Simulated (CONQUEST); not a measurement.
Wanted: the native input for a CONQUEST 1.3 run.

```yaml
Task: single point
Functional: PBE
Potentials_or_basis: PseudoDojo NC PBE, DZP, grid cutoff 120 Ha
k_mesh: 5 × 5 × 4
Occupations: fermi-dirac, width 0.05 eV
Spin: no spin polarisation
Solver: diagonalisation
SCF_tolerance: 1e-06
```

YPt2:

```xyz
12
Lattice="5.3669 0.0000 0.0000 0.0000 5.3669 0.0000 0.0000 0.0000 7.5900" Properties=species:S:1:pos:R:3 pbc="T T T"
Pt    0.0000    1.3417    6.6412
Pt    2.6835    4.0252    2.8462
Pt    1.3417    2.6835    4.7438
Pt    4.0252    0.0000    0.9487
Pt    0.0000    4.0252    6.6412
Pt    2.6835    1.3417    2.8462
Pt    1.3417    0.0000    0.9487
Pt    4.0252    2.6835    4.7438
Y     0.0000    2.6835    1.8975
Y     2.6835    0.0000    5.6925
Y     0.0000    0.0000    3.7950
Y     2.6835    2.6835    0.0000
```

The input as run:

Conquest_input

```
IO.Title YPt2
IO.Coordinates coords.dat
IO.FractionalAtomicCoords T
IO.Iprint 2
IO.Iprint_init 1
General.NumberOfSpecies 2
General.PseudopotentialType hamann
AtomMove.TypeOfRun static
AtomMove.FullStress T
Grid.GridCutoff 120
DM.SolutionMethod diagon
Diag.MPMesh T
Diag.GammaCentred T
Diag.MPMeshX 5
Diag.MPMeshY 5
Diag.MPMeshZ 4
Diag.kT 0.00183747
minE.SCTolerance 1e-6
SC.MaxIters 100
IO.AtomChargeOutput T
IO.DumpChargeDensity T
IO.DumpESPot T
%block ChemicalSpeciesLabel
1 195.080 Pt
2 88.910 Y
%endblock
```

coords.dat

```
   10.1420476136     0.0000000000     0.0000000000
    0.0000000000    10.1420476136     0.0000000000
    0.0000000000     0.0000000000    14.3430212859
12
  0.0000000000   0.2500000000   0.8750000000 1 T T T
  0.5000000000   0.7500000000   0.3750000000 1 T T T
  0.2500000000   0.5000000000   0.6250000000 1 T T T
  0.7500000000   0.0000000000   0.1250000000 1 T T T
  0.0000000000   0.7500000000   0.8750000000 1 T T T
  0.5000000000   0.2500000000   0.3750000000 1 T T T
  0.2500000000   0.0000000000   0.1250000000 1 T T T
  0.7500000000   0.5000000000   0.6250000000 1 T T T
  0.0000000000   0.5000000000   0.2500000000 2 T T T
  0.5000000000   0.0000000000   0.7500000000 2 T T T
  0.0000000000   0.0000000000   0.5000000000 2 T T T
  0.5000000000   0.5000000000   0.0000000000 2 T T T
```

Potentials or basis: PseudoDojo NC PBE, DZP, grid cutoff 120 Ha.

The run is started by

```console
$ OMP_NUM_THREADS=1 Conquest
```

It gave:

The pressure is 8.7 GPa, the band gap on the k mesh is none (metal or under the smearing width) and the mulliken charges are Pt -0.42; Y +0.84 e.

Caveat: Mulliken charges move with the basis; the box holds several primitive cells, so bands are folded and the points are those of the box's own zone; the basis of atomic orbitals isn't converged, which shifts pressures, moduli and gaps.

Run time: 6.5 min on 1 thread of AMD EPYC 7R13 Processor (Zen 3), on a shared host, peak memory 3.5 GiB.
